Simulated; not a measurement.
**YGa2: properties at the relaxed cell**

The task here is to estimate one member of a computed series from the others.

Program: an electronic-structure code. Level of theory: DFT PBE, scalar-relativistic, plane waves, PAW. These are calculated values, not measurements.

1 further run of the same task is left out (set aside as unsound or not needed).

## Starting point

It takes space group P6/mmm (No. 191, hexagonal). Conventional cell: a = 4.217 Å, b = 4.217 Å, c = 4.117 Å, α = 90.00°, β = 90.00°, γ = 120.00°. Y (site symmetry 6/mmm) is surrounded by 12 Ga at 3.19 Å. Ga (site symmetry -6m2) is surrounded by 3 Ga at 2.43 Å.

Structure file:

```
Y Ga
1.0
     4.21740    0.00000    0.00000
    -2.10870    3.65238    0.00000
     0.00000    0.00000    4.11721
Y Ga
1 2
Direct
  0.00000 0.00000 0.00000
  0.33333 0.66667 0.50000
  0.66667 0.33333 0.50000
```

This cell was relaxed beforehand with the same method: volume 21.14 Å³/atom, gap on the mesh none (metal).

Set-up of the first run:

Contents of input.yaml:

```yaml
crystal:
  lattice:
    - [4.2174025253, 0.0, 0.0]
    - [-2.1087012626, 3.6523777249, 0.0]
    - [0.0, 0.0, 4.1172072943]
  atoms:
    - { symbol: "Y", position: [0.0, 0.0, 0.0] }
    - { symbol: Ga, position: [0.3333333333, 0.6666666667, 0.5] }
    - { symbol: Ga, position: [0.6666666667, 0.3333333333, 0.5] }
basis:
  ecutwfc: 420
kpoints:
  mp_grid: { grid: [12, 12, 10] }
  band_path:
    path:
      - [[0.0, 0.0, 0.0], [0.5, 0.0, 0.0], [0.33333333, 0.33333333, 0.0], [0.0, 0.0, 0.0], [0.0, 0.0, 0.5], [0.5, 0.0, 0.5], [0.33333333, 0.33333333, 0.5], [0.0, 0.0, 0.5]]
      - [[0.5, 0.0, 0.5], [0.5, 0.0, 0.0]]
      - [[0.33333333, 0.33333333, 0.5], [0.33333333, 0.33333333, 0.0]]
    npoints: 14
hamiltonian:
  xc: pbe
scf:
  occupations: { method: gaussian, width: 0.1 }
  n_extra_bands: 7
output:
  forces: true
  stress: true
  eigenvalues: true
  populations: true
  dos: { projected: true, de: 0.02, nscf_kmesh: { grid: [18, 18, 15] } }
  bader: true
  write_density: true
  write_potential: true
  elf: true
  volumetric_format: npy
```

Started as:

```sh
$ dft run input.yaml --threads 1 --pin off --max-ram 2560MiB --backend cpu --events-out ev --progress --plain --runs-dir out
```

Steps of the session up to this table: Bands, states and charges; The cell as listed, for comparison; The cell scaled to 0.97 of its volume; Point at V/V0 = 1.03; The cell scaled to 0.94 of its volume; Point at V/V0 = 1.06; The cell scaled to 0.91 of its volume; Volume × 1.10; The cell scaled to 0.88 of its volume.

One table of the session follows, with a row left open; its other results are not shown here.

It belongs to the step «Energy against volume». 

```
volume (Å³/atom)  energy above the lowest point (meV/atom)  pressure (GPa)
          18.603                                      68.0            8.29
          19.237                                      40.4            6.42
          19.871                                      18.0            4.77
          20.506                                         ?               ?
          21.140                                       0.0           -0.03
          21.774                                       4.1           -2.02
          22.408                                      15.5           -3.71
          23.254                                      40.3           -5.60
```

**Question.** Estimate the row for volume (Å³/atom) = 20.506.

Worked estimate for «energy above the lowest point (meV/atom)». A straight line through the neighbours (19.871, 18.0) and (21.140, 0.0) gives 18.0 + (0.0 − 18.0) × (20.506 − 19.871) / (21.140 − 19.871) = 9.0; a parabola fitted to 4 rows on both sides gives 4.6.

The run gave: energy above the lowest point (meV/atom): 4.2; pressure (GPa): 2.23. In «energy above the lowest point (meV/atom)» the line misses by +4.8 and the parabola by +0.4.

Wall-clock times with 3 atoms in the input, where recorded: PBE cell relaxation, 12 s on one thread of AMD EPYC 9R45 (Zen 5); PBE single point (2 runs), 14 to 53 s each on one thread (processor not recorded); PBE fixed-volume relaxation (7 runs), 36 to 90 s each on one thread (processor not recorded). The times give a sense of scale, and aren't a controlled comparison. Some hosts were shared with other jobs. The program was a development build.
